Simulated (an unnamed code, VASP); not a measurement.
# Two plane-wave programs on RbCl

```
Rb Cl
1.0
     3.93597    0.00000    0.00000
     0.00000    3.93597    0.00000
     0.00000    0.00000    3.93597
Rb Cl
1 1
Direct
  0.00000 0.00000 0.00000
  0.50000 0.50000 0.50000
```

Measurements of this composition are mostly on another form, of space group No. 225.

Alike in both runs: task relaxation of cell and atoms; functional PBE; k mesh 6 × 6 × 6; occupations gaussian, width 0.02 eV; no spin polarisation.

|  | VASP | unnamed code |
| --- | --- | --- |
| version | VASP 6.6.1 | unnamed code |
| potentials or method | VASP PAW PBE potentials, release 64 (Rb_sv, Cl) | scalar-relativistic, plane waves, PAW |
| plane-wave cutoff (eV) | 600 | 420 |
| valence electrons in the cell | 16 | 16 |

VASP gave:

| Property | Result |
| --- | --- |
| gap on the k mesh at the Fermi level, each at its own relaxed structure (eV) | 4.74 |
| relaxed volume (Å³/atom) | 32.14 |
| relaxed cell length with the largest relative difference (Å) | 4.006 |
| energy change over the relaxation (meV/atom) | -5 |

**Question.** Which values does the unnamed code return?

**Answer.** gap on the k mesh at the Fermi level, each at its own relaxed structure (eV): 4.77; relaxed volume (Å³/atom): 31.96; relaxed cell length with the largest relative difference (Å): 3.998; energy change over the relaxation (meV/atom): -4.

A k mesh can miss the band edges. As with any semilocal functional, this PBE gap is likely too small.
